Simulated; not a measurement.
## SbS: relaxation step by step

The cell of SbS is invented: random cell by space group and Wyckoff sites (P4/mmm, No. 123). The dimensions are guesses.

```yaml
crystal:
  lattice:
    - [3.91411, 0.00000, 0.00000]
    - [0.00000, 3.91411, 0.00000]
    - [0.00000, 0.00000, 3.96368]
  atoms:
    - { symbol: Sb, position: [0.50000, 0.50000, 0.50000] }
    - { symbol: S, position: [0.50000, 0.50000, 0.00000] }
```

Theory: DFT PBE, scalar-relativistic, plane waves, PAW. Cutoff 420 eV, Gaussian smearing, Γ-centred meshes. Cell and atoms relax first on a coarse mesh and then on a finer one. In between, the cell is made exact in the group found at 0.06 Å. In metals the finer mesh still leaves noise of several meV/atom or more. The steps can't lower the symmetry of their start. No spin polarisation.

Steps on the 4×4×4 mesh (2 atoms, 12 steps). The free energy counts from the last step; some steps are skipped; the plane-wave basis is renewed at times, which shifts energy and pressure.

```csv
step,ΔF (meV/atom),V (Å³/atom),P (GPa)
1,2420.4,30.36,46.98
2,1332.9,31.80,29.49
3,646.7,33.00,16.63
5,76.7,33.85,1.31
6,16.0,31.08,-0.10
7,12.4,30.69,-0.12
8,8.2,29.68,-0.04
10,0.1,29.93,-0.21
11,0.0,29.84,-0.02
12,0.0,29.84,-0.02
```

Steps on the 6×6×4 mesh (2 atoms, 8 steps). The free energy counts from the last step; the plane-wave basis is renewed at times, which shifts energy and pressure.

| step | ΔF (meV/atom) | V (Å³/atom) | P (GPa) |
| --- | --- | --- | --- |
| 1 | 146.8 | 29.84 | -0.10 |
| 2 | 139.5 | 28.74 | 0.00 |
| 3 | 88.1 | 26.70 | -0.30 |
| 4 | 2.8 | 25.03 | -0.56 |
| 5 | 48.7 | 22.15 | 7.50 |
| 6 | 1.9 | 24.82 | -1.03 |
| 7 | -0.4 | 24.48 | 0.07 |
| 8 | 0.0 | 24.48 | 0.06 |

The relaxed structure, after a last relaxation on the converged mesh:

```
CELL_PARAMETERS angstrom
3.02582 0.00000 0.00000
0.00000 3.02582 0.00000
0.00000 0.00000 5.39780
ATOMIC_POSITIONS crystal
Sb 0.50000 0.50000 0.50000
S 0.50000 0.50000 0.00000
```

The symmetry stays P4/mmm (No. 123). The volume per atom shrinks by 18.6 %, from 30.4 to 24.7 Å³. The shortest distance goes from 1.98 Å (Sb–S) to 2.70 Å (Sb–S). The ratio c/a of the conventional cell changes by a factor of 1.76. The energy falls by about 2.6 eV/atom (the start's value is from the coarse mesh). Sb is surrounded by 2 S at 2.70 Å and 4 Sb at 3.03 Å; around S lie 2 Sb at 2.70 Å and 4 S at 3.03 Å.

```json
{
 "Volume per atom": "24.71 Å³",
 "Density": "5.17 g/cm³",
 "Formation energy": "+0.30 eV/atom",
 "Gap on the 18×18×10 mesh of the 2-atom cell": "0 eV (a metal)"
}
```

The zero of energy is the elements' standard structures at the same level; no fitted shifts are applied.

The last run used Gaussian smearing of 0.10 eV. Spin–orbit coupling, which can matter for Sb, is left out. An odd number of electrons in the primitive cell allows no gap without spin; a larger cell or a magnetic state could open one. The reference form of S is held partly by dispersion forces, which this level lacks. Symmetry constrained the relaxation, so the result can be a saddle point. In all, the 4 runs took 2.7 min on 1 thread of AMD EPYC (Zen 3), on a shared host. Another cell of SbS relaxed alike, in P-1 (a Materials Project cell), lies 0.35 eV/atom lower, so this cell isn't the stable form at this level.
